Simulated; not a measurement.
## ZrPt: enthalpy against pressure

ZrPt, Pm-3m, a = 3.342 Å. The structure is a COD entry; whether it is the stable form wasn't checked. The program: r2SCAN, PAW, 500 eV, Γ-centred 12×12×12 mesh on 2 atoms, Gaussian smearing 0.10 eV; no spin polarisation. Cell and atoms are relaxed at each pressure, and no other structure is tried, so the rows at high pressure may lie past a change of phase. y is the enthalpy over the state at zero pressure; there V0 = 18.657 Å³/atom. The pressures are the targets, met within 0.07 GPa.

```tsv
P (GPa)	y (eV/atom)
-3.0	-0.3523
0.0	0.0000
3.0	0.3464
8.0	0.9120
15.0	1.6818
30.0	?
60.0	6.1978
```

Fit y = c1 P + c2 P² + c3 P³ to the other rows, say what c1 and c2 mean, and predict the missing value.

Least squares on the rows shown. y = 0.11641 P − 0.00030869 P² + 1.5036×10⁻⁶ P³. Since dH/dP = V, c1 is V0: 0.11641 eV/GPa × 160.2 = 18.649 Å³ against 18.657; c2 = −V0/(2B0) gives B0 = 189 GPa, where a Birch–Murnaghan fit to the volumes of the same runs (not shown) gives 178 GPa: a cubic over this range folds the higher terms into c2. At P = 30.0 the fit asked for gives 3.2551 eV/atom. The run gave 3.2595 eV/atom, so the fit is 0.0044 eV/atom too low, 0.067 % of the span of the series, against an rms of 0.0002 eV/atom on the fitted rows. With a term in P⁴ added, a fit to the same known rows predicts 3.2615 eV/atom, a smaller miss on the other side.

The mesh isn't the same in all rows (12×12×12, 14×14×14). Spin–orbit coupling is left out, which can shift energies with elements as heavy as these.

Run times: 7 of the runs behind this (inputs of 2 atoms) needed 25 to 50 s of wall time each (median 34 s), on one thread (processor not recorded). Among them: r2SCAN cell relaxation, 39 s. The program was a development build.
